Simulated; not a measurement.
A plane-wave DFT run (scalar-relativistic PAW potentials unless the input names others): input and command.

```yaml
crystal:
  lattice:
    - [4.1852454995, 0.0, 0.0]
    - [0.0, 4.1852454995, 0.0]
    - [0.0, 0.0, 3.7840777519]
  atoms:
    - { symbol: Ti, position: [0.0, 0.0, 0.0] }
    - { symbol: Al, position: [0.5, 0.5, 0.0] }
    - { symbol: Al, position: [0.5, 0.0, 0.5] }
    - { symbol: Al, position: [0.0, 0.5, 0.5] }
basis:
  ecutwfc: 420
kpoints:
  mp_grid: { grid: [14, 14, 14] }
hamiltonian:
  xc: pbesol
  hubbard: { sites: [{ species: Ti, l: d, u_eff: 20.0 }] }
scf:
  occupations: { method: gaussian, width: 0.1 }
  max_iter: 60
output:
  forces: true
  eigenvalues: true
  stress: true
```

```bash
dft run input.yaml --threads 1 --pin off --max-ram 2560MiB --backend cpu --events-out ev --progress --plain --runs-dir out
```

Abridged log:
```
Basis set: ecut = 420 eV, 1293 PW (Γ), exchange–correlation on 60×60×54 points (8 copies of the dense FFT grid, shifted against one another)
Bands: 15, of which v1, the nominal top of the filled ones, is band 11 counted from 1 (10 counted from 0)
Symmetry: 16 space group operations
k-points: 288 of 2744
SCF iter   1: F=—  HF=-4035.709017 eV  |F-HF|=—  |Δ(HF+E_count)|=         —  Δρ=1.17e-1  dr2=1.67e1  ethr=3.10e-3  ⟨swp⟩=6.1  Hψ=27508  notcnv=0
SCF iter   2: F=—  HF=-4031.670651 eV  |F-HF|=—  |Δ(HF+E_count)|=    4.04e0  Δρ=6.76e-2  dr2=6.41e0  ethr=3.10e-3  ⟨swp⟩=4.6  Hψ=13072  notcnv=0  defer=70
SCF iter   3: F=—  HF=-4030.142740 eV  |F-HF|=—  |Δ(HF+E_count)|=    1.53e0  Δρ=9.42e-2  dr2=8.15e0  ethr=3.10e-3  ⟨swp⟩=8.1  Hψ=24865  notcnv=0  defer=101
SCF iter   4: F=—  HF=-4031.446199 eV  |F-HF|=—  |Δ(HF+E_count)|=    1.30e0  Δρ=6.10e-2  dr2=3.70e0  ethr=3.10e-3  ⟨swp⟩=5.9  Hψ=18109  notcnv=0  defer=29
SCF iter   5: F=—  HF=-4034.597591 eV  |F-HF|=—  |Δ(HF+E_count)|=    3.15e0  Δρ=1.33e-1  dr2=1.64e1  ethr=3.10e-3  ⟨swp⟩=5.2  Hψ=12213  notcnv=0  defer=50  recentre
SCF iter   6: F=—  HF=-4032.188530 eV  |F-HF|=—  |Δ(HF+E_count)|=    2.41e0  Δρ=6.37e-2  dr2=3.40e0  ethr=3.10e-3  ⟨swp⟩=2.8  Hψ=8627  notcnv=0  defer=75
SCF iter   7: F=—  HF=-4034.561704 eV  |F-HF|=—  |Δ(HF+E_count)|=    2.37e0  Δρ=3.13e-2  dr2=1.05e0  ethr=3.10e-3  ⟨swp⟩=4.4  Hψ=14405  notcnv=0  defer=60
SCF iter   8: F=—  HF=-4034.255819 eV  |F-HF|=—  |Δ(HF+E_count)|=   3.06e-1  Δρ=1.69e-2  dr2=2.46e-1  ethr=3.10e-3  ⟨swp⟩=3.3  Hψ=11937  notcnv=0  defer=61
SCF iter   9: F=—  HF=-4033.750893 eV  |F-HF|=—  |Δ(HF+E_count)|=   5.05e-1  Δρ=5.49e-2  dr2=2.84e0  ethr=1.17e-3  ⟨swp⟩=4.3  Hψ=14358  notcnv=0  defer=66  recentre
SCF iter  10: F=—  HF=-4034.879462 eV  |F-HF|=—  |Δ(HF+E_count)|=    1.13e0  Δρ=2.12e-2  dr2=4.75e-1  ethr=1.17e-3  ⟨swp⟩=3.8  Hψ=13332  notcnv=0  defer=60
SCF iter  11: F=—  HF=-4034.928172 eV  |F-HF|=—  |Δ(HF+E_count)|=   4.87e-2  Δρ=1.12e-3  dr2=1.24e-3  ethr=1.17e-3  ⟨swp⟩=3.0  Hψ=10702  notcnv=0  defer=60
SCF iter  12: F=—  HF=-4034.927868 eV  |F-HF|=—  |Δ(HF+E_count)|=   3.04e-4  Δρ=9.73e-4  dr2=6.08e-4  ethr=5.92e-6  ⟨swp⟩=2.8  Hψ=8843  notcnv=0  defer=59
SCF iter  13: F=—  HF=-4034.928288 eV  |F-HF|=—  |Δ(HF+E_count)|=   4.20e-4  Δρ=3.56e-4  dr2=9.09e-5  ethr=2.89e-6  ⟨swp⟩=2.0  Hψ=7011  notcnv=0  defer=59
SCF iter  14: F=—  HF=-4034.928317 eV  |F-HF|=—  |Δ(HF+E_count)|=   2.93e-5  Δρ=2.25e-5  dr2=3.36e-7  ethr=4.33e-7  ⟨swp⟩=2.2  Hψ=7426  notcnv=0  defer=59
SCF iter  15: F=—  HF=-4034.928318 eV  |F-HF|=—  |Δ(HF+E_count)|=   1.24e-6  Δρ=1.19e-5  dr2=1.71e-7  ethr=4.76e-10  ⟨swp⟩=10.1  Hψ=32012  notcnv=0
SCF iter  16: F=-4034.928318 eV  HF=-4034.928318 eV  |F-HF|=1.18e-8  |Δ(HF+E_count)|=   9.09e-8  Δρ=3.61e-6  dr2=1.43e-8  ethr=4.76e-10  ⟨swp⟩=5.8  Hψ=19597  notcnv=0
SCF 1 converged in 16 iterations: F = -4034.928318 eV  dr2 = 1.43e-8
SCF converged after 16 iterations
Free energy (F): -4034.928318 eV
Harris-Foulkes:  -4034.928318 eV  (|F-HF|=1.18e-8)
Internal energy: -4034.922058 eV  (E = F + TS)
E sigma→0 (E₀):  -4034.925188 eV
Entropy (-TS):   -0.006261 eV (-1.565 meV/atom)
Fermi energy:    9.655668 eV
--- Forces (eV/Å), atoms counted from 1 ---
  atom   1  Ti     0.00000000     0.00000000     0.00000000
  atom   2  Al     0.00000000     0.00000000     0.00000000
  atom   3  Al     0.00000000     0.00000000     0.00000000
  atom   4  Al     0.00000000     0.00000000     0.00000000
--- Stress (GPa, compression-positive) ---
        8.320936       0.000000       0.000000
        0.000000       8.320936       0.000000
        0.000000       0.000000       5.474568
  P = ⅓ Tr σ = 7.3721 GPa (73.721 kbar)
Occupation matrices written to <dir>
```

What is wrong with this input?

The fault is an enormous or negative U (hamiltonian.hubbard: not typed → {"sites": [{"species": "Ti", "l": "d", "u_eff": 20.0}]}, the first being the value of the sound run). Setting it back cures it. The run converged all the same, with an energy at zero smearing 3.5 eV/atom above the reference's (the Hamiltonian itself differs), pressure 7.37 GPa, largest force 0.000 eV/Å, no gap on the mesh, so convergence alone doesn't show that an input is right. A reference run on usual settings, whose relaxation ended at this geometry, converged, and the end of its own relaxation has pressure -6.58 GPa, largest force 0.000 eV/Å, no gap on the mesh (its cell was held, or driven to that pressure on purpose).

Time: 44 s on 1 thread of Arm Neoverse V2, with other jobs on the host, peak memory 0.75 GiB.